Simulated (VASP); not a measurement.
A run of VASP 6.6.1:

File INCAR:

```
PREC = Accurate
ENCUT = 520
EDIFF = 1E-7
ISMEAR = 0
SIGMA = 0.1
LREAL = False
LASPH = True
NELM = 80
ALGO = Fast
ISIF = 2
LWAVE = False
LCHARG = False
GGA = PS
IVDW = 12
IBRION = 2
NSW = 80
EDIFFG = -0.002
```

KPOINTS

```
Automatic mesh
0
Gamma
  12 12 8
```

The input POSCAR:

```
Te2Pd
1.0
    4.0420000000      0.0000000000      0.0000000000
   -2.0210000000      3.5004746800      0.0000000000
    0.0000000000      0.0000000000      5.1420000000
Te Pd
2 1
Direct
    0.3333333300      0.6666666700      0.2500000000
    0.6666666700      0.3333333300      0.7500000000
    0.0000000000      0.0000000000      0.0000000000
```

Potentials or basis: VASP PAW PBE potentials, release 64 (Te, Pd).

Run with:

```console
$ cat potpaw_PBE.64/Te/POTCAR potpaw_PBE.64/Pd/POTCAR > POTCAR
$ mpirun -np 1 vasp_std > vasp.out
```

Hardware: 1 thread of Intel(R) Xeon(R) Platinum 8488C (Sapphire Rapids) (shared host).

**Question.** Estimate the wall time of this run.

**Answer.** It took 6.1 min on 1 thread of Intel(R) Xeon(R) Platinum 8488C (Sapphire Rapids), on a shared host, peak memory 0.32 GiB. Counts: scf iterations 68, k points 131, ion steps 18.
